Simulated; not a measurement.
A 3-atom cell of Li2Se started from a crystallographic database, relaxed with r2SCAN: the symmetry is Fm-3m (No. 225, cubic); conventional cell a = 5.987 Å, 17.88 Å³ an atom. Li is surrounded by 4 Se at 2.59 Å; Se is surrounded by 8 Li at 2.59 Å. The cell was then strained (x, y and z are the cube axes), with the atoms relaxed again; stress is positive in compression. (Simulation; spin polarisation is off.)

- Isotropic -1.17 % on every length: the pressure changes by +1.33 GPa, and the HSE06 gap (Γ → X) goes from 3.816 to 3.787 eV.
- Epitaxial strain of +1.17 % in the (001) plane: the free normal strain is -0.58 % and the in-plane stress changes by -0.89 GPa.
- In that film r2SCAN's threefold valence top at Γ splits as 1+2 from the top, by 0.056 eV.

(1) What bulk modulus does the isotropic step give?

(2) Give the volume deformation potential of that gap and its pressure coefficient.

(3) What do the film's normal strain and stress say about the elastic constants?

(4) How much elastic energy does the film store, with 17.88 Å³ an atom?

(5) Extract the shear deformation potential b.

Answers

(1) Δ ln V = 3 ln(0.9883) = -0.0353, so B ≈ −ΔP/Δ ln V = 38 GPa.

(2) a_V = ΔE_g/Δ ln V = (-0.029)/(-0.0353) = +0.82 eV; dE_g/dP = −a_V/B = -22 meV/GPa, with HSE06's gap and r2SCAN's modulus.

(3) ε⊥/ε∥ = (-0.0058)/(+0.0117) = -0.50, which linear elasticity sets to −2C₁₂/C₁₁. The biaxial modulus is M = −Δσ/ε∥ = 76 GPa.

(4) u = M ε∥² = −Δσ ε∥ = +0.89 × (+0.0117) = 0.0104 GPa, and 1 GPa Å³ is 6.2415 meV: 1.16 meV an atom. The total energies of the two runs differ by 1.25 meV an atom.

(5) Without spin-orbit coupling the splitting is 3|b| |ε_zz − ε_xx| = 3|b| × 0.0175, so |b| = 0.056/0.0525 = 1.07 eV.

The runs are scalar-relativistic, without spin-orbit coupling.

Where an edge lies off the special points, it is a point of the mesh or the k point where a search put PBE's edge or least direct gap, reused for the other functionals, whose own edges may lie a little apart.

The meshes of the hybrids are coarse, so their gaps aren't converged to the digits shown.

Wall time of the runs with 3 atoms in the input: r2SCAN single point (3 runs), 1.3 to 1.9 s each; HSE06 single point (2 runs), 29 s each. They ran on 4 threads of Arm Neoverse V2 or Intel Xeon Platinum 8488C (Sapphire Rapids). Launch command: `dft run input.yaml --threads 4 --pin off --max-ram 5529MiB --backend cpu --events-out ev --progress --plain --runs-dir out`. Each time covers all that its run computed. The hosts were shared, and the program was a development build.
